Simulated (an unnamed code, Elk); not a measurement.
ZrPt by two all-electron programs

```
CELL_PARAMETERS angstrom
3.36011 0.00000 0.00000
0.00000 3.36011 0.00000
0.00000 0.00000 3.36011
ATOMIC_POSITIONS crystal
Zr 0.50000 0.50000 0.50000
Pt 0.00000 0.00000 0.00000
```

Atom numbers follow the list: Zr1, Pt2.

The cell is the one relaxed in the Materials Project (mp-11554), not relaxed further here; entries there can be hypothetical.

Spin–orbit coupling is left out, though it moves levels of the heavy atoms by tenths of an eV or more.

Levels of theory: DFT, PBE, all-electron LAPW, scalar-relativistic (unnamed code); DFT, PBE, all-electron APW+lo, Dirac cores, scalar-relativistic bands (Elk 11.2.3 with local patches).

For LAPW: a Γ-centred 10×10×10 k mesh, Fermi–Dirac smearing of 0.05 eV, basis error target 1 meV/atom, no spin polarisation. Elk uses a Γ-centred 10×10×10 k mesh, Fermi–Dirac smearing of 0.0544 eV, R·Kmax = 8 on the mean sphere radius, lmax = 10.

Levels are in eV from the Fermi level of each run, named by the unnamed code's filling and matched by band index.

Problem. Give the gap or its absence and band levels at some symmetry points as each program finds them.

Solution. Gap: none: bands cross the Fermi level, a metal.
| quantity | unnamed code | Elk | difference |
| --- | --- | --- | --- |
| third level below zero at R (0.500, 0.500, 0.500) | -2.381 | -2.386 | -0.005 |
| highest filled level at R (0.500, 0.500, 0.500) | -1.748 | -1.745 | +0.003 |
| lowest empty level at R (0.500, 0.500, 0.500) | 1.957 | 1.972 | +0.015 |
| third empty level at R (0.500, 0.500, 0.500) | 4.263 | 4.290 | +0.027 |
| third level below zero at M (0.500, 0.500, 0.000) | -4.203 | -4.203 | 0.000 |
| highest filled level at M (0.500, 0.500, 0.000) | -1.340 | -1.342 | -0.002 |
| lowest empty level at M (0.500, 0.500, 0.000) | 0.442 | 0.436 | -0.006 |
| third empty level at M (0.500, 0.500, 0.000) | 1.431 | 1.433 | +0.002 |
| third level below zero at Γ (0.000, 0.000, 0.000) | -3.114 | -3.115 | -0.001 |
| lowest empty level at Γ (0.000, 0.000, 0.000) | 0.802 | 0.798 | -0.004 |
| third empty level at Γ (0.000, 0.000, 0.000) | 3.748 | 3.775 | +0.027 |

Problem. How closely do the listed levels (all under 8 eV) agree, and where least?

Solution. On average within 8 meV; the largest difference is 27 meV, for the third empty level at R (0.500, 0.500, 0.500). Mesh, smearing or basis can differ between the runs, so the differences give a measure of numerical error and don't rank the programs.

Wall time with 2 atoms in the input (unnamed code, 38 s on one thread of Arm Neoverse V2) covers all that its run computed. The hosts were shared, so times are rough. The unnamed code was a development build.
